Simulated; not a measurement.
MgSnB2O6: reading a single point

```
Sn B O Mg
1.0
     2.34224    4.05687    0.00000
    -2.34224    4.05687    0.00000
    -2.34224    1.35229    4.95286
Sn B O Mg
1 2 6 1
Direct
  0.50000 0.00000 0.50000
  0.27000 0.46000 0.81000
  0.73000 0.54000 0.19000
  0.52400 0.24300 0.73500
  0.23300 0.78900 0.73500
  0.97800 0.49800 0.73500
  0.47600 0.75700 0.26500
  0.76700 0.21100 0.26500
  0.02200 0.50200 0.26500
  0.00000 0.00000 0.00000
```

Method: PBE, no spin polarisation; PAW, plane waves to 420 eV, 6×6×6 Γ-centred mesh, fermi-dirac occupations (width 0.0128 eV), atoms fixed.

- Electronic structure: The gap is 2.99 eV, indirect (the least direct gap found is 3.11 eV). A semilocal functional usually gives too small a gap.
- Forces: The largest is on O4 (and as large on other atoms): 4.77 eV/Å, components (4.47, -0.10, 1.65). It makes 143° with the line to a nearest neighbour, B2 at 1.33 Å, pointing away from it.
- Formation energy: -1.95 eV an atom against the elements' usual phases (free molecules for gases, crystals otherwise, with no correction for O₂ or N₂), so it is bound against them; other compounds may still compete. Relaxing would lower it.
- Stress: The pressure is 16.5 GPa (compression positive), so with the atoms held at these fractions the cell would first expand; the forces are large, so a full relaxation may end otherwise. The principal stresses -4.0, 26.7, 26.7 GPa differ, so its shape would change too.
- Charges: Bader charges in e: Mg +1.74, Sn +2.50, B +2.32, O -1.48. In the mean Sn gives up most and O takes most.
- Band edges: Within 0.7 eV of the edges, the states project mainly on O p (97 %) below the gap and on Sn s (33 %), O p (29 %) and B p (12 %) above it.

Origin: a database entry at a rescaled volume. 

The run behind this (10 atoms in its input) took 1.7 min (wall time) on one thread (processor not recorded). The program was a development build.
